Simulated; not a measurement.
**TaRu: the effect of functional**

TaRu:

```
Ta Ru
1.0
     3.20811    0.00000    0.00000
     0.00000    3.20811    0.00000
     0.00000    0.00000    3.20811
Ta Ru
1 1
Direct
  0.50000 0.50000 0.50000
  0.00000 0.00000 0.00000
```

The cell isn't the ideal one: volume scaled by 1.02.

Alike in all runs:

* Program: an electronic-structure code
* Task: single point
* Potentials or basis: all-electron LAPW, scalar-relativistic
* Basis error allowed: 0.001 eV/atom
* k mesh: 8 × 8 × 8
* Occupations: fermi-dirac, width 0.05 eV
* Spin: no spin polarisation

```tsv
functional	cutoff	pressure (GPa)
LDA	266 eV (chosen from the basis error)	-19.7
PBEsol	267 eV (chosen from the basis error)	?
r2SCAN	267 eV (chosen from the basis error)	-11.7
```

**Question.** What does the run with functional PBEsol give?

**Answer.** Pressure -14.8 GPa.

Wall-clock times with 2 atoms in the input: PBEsol single point, 20 s; LDA single point, 21 s; r2SCAN single point, 28 s. They ran on one thread of Intel Xeon at 2.7 GHz. This isn't a like-for-like benchmark. The hosts were shared, and the program was a development build.
